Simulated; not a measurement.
SnP, DFT, PBEsol, all-electron LAPW, scalar-relativistic, run on 1 thread of Intel(R) Xeon(R) 6975P-C (Granite Rapids) on a shared host.

The cell is COD entry 4343767, as deposited and not checked against the literature; nothing was relaxed. The listed cell was then made from it by scaling, straining or moving an atom.

Command: `dft run input.yaml --threads 1 --pin off --max-ram 3072MiB --backend cpu --events-out ev --progress --plain --runs-dir out`

```yaml
crystal:
  lattice:
    - [-1.95381, 1.95381, 2.9815]
    - [1.95381, -1.95381, 2.9815]
    - [1.95381, 1.95381, -2.9815]
  atoms:
    - { symbol: Sn, position: [0.0, 0.0, 0.0] }
    - { symbol: P, position: [0.428, 0.428, 0.0] }
kpoints:
  mp_grid: { grid: [13, 13, 13] }
  band_path:
    path:
      - [0.0, 0.0, 0.0]
      - [0.0, 0.0, 0.5]
      - [0.25, 0.25, 0.25]
      - [0.0, 0.5, 0.0]
      - [0.0, 0.0, 0.0]
      - [0.5, 0.5, -0.5]
      - [0.3573581545, 0.6426418455, -0.3573581545]
      - [-0.3573581545, 0.3573581545, 0.3573581545]
      - [0.0, 0.0, 0.0]
    npoints: 5
scf:
  occupations: { method: fermi_dirac, width: 0.05 }
hamiltonian:
  xc: pbesol
  pseudopotentials: { kind: all_electron, lapw: { basis_error: 0.0005 } }
output:
  forces: true
  stress: true
  eigenvalues: true
```

(1) How large is the problem that the program sets up?

(2) About how long does it take, and how much memory does it use?

Answers

(1) 196 irreducible k-points, 443 plane waves at Γ, 22 bands.

(2) 51 s of wall time for 9 SCF iterations, with a peak of 0.57 GiB. Times on shared machines scatter by tens of per cent.
